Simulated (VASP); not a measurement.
The system is ScGa3.

```
Sc Ga
1.0
     4.09500    0.00000    0.00000
     0.00000    4.09500    0.00000
     0.00000    0.00000    4.09500
Sc Ga
1 3
Direct
  0.00000 0.00000 0.00000
  0.00000 0.50000 0.50000
  0.50000 0.00000 0.50000
  0.50000 0.50000 0.00000
```

| Property | Result |
| --- | --- |
| Program | VASP 6.6.1 |
| Task | relaxation of cell and atoms |
| Functional | LDA |
| Potentials or basis | VASP PAW LDA potentials, release 64 (Sc_sv, Ga_d) |
| Cutoff | 600 eV |
| k mesh | 10 × 10 × 10 |
| Occupations | methfessel-paxton, width 0.1 eV |
| Spin | no spin polarisation |

At the start: pressure -5.5 GPa; volume 17.17 Å³/atom.

Task: Where does the relaxation end?

Result: Over 3 steps the energy falls by 21.0 meV/atom and the volume is 16.02 Å³/atom (-6.7 %); space group Pm-3m (No. 221, to 0.05 Å).

The path:
```tsv
step	energy change (eV)	largest force (eV/Å)	pressure (GPa)	volume (Å³)
1	0.0000	0.0000	-5.46	68.67
2	-0.0781	0.0000	1.65	63.02
3	-0.0838	0.0000	-0.04	64.08
```

Final structure:
```
CELL_PARAMETERS angstrom
4.00176 0.00000 0.00000
0.00000 4.00176 0.00000
0.00000 0.00000 4.00176
ATOMIC_POSITIONS crystal
Sc 0.00000 0.00000 0.00000
Ga 0.00000 0.50000 0.50000
Ga 0.50000 0.00000 0.50000
Ga 0.50000 0.50000 0.00000
```

The LDA cell relaxation behind this (4 atoms in its input) took 2.4 min of wall time on one MPI rank of Intel Xeon 6975P-C (Granite Rapids). The command was `mpirun -np 1 vasp_std > vasp.out`. The host was shared with other jobs, which can slow a run.
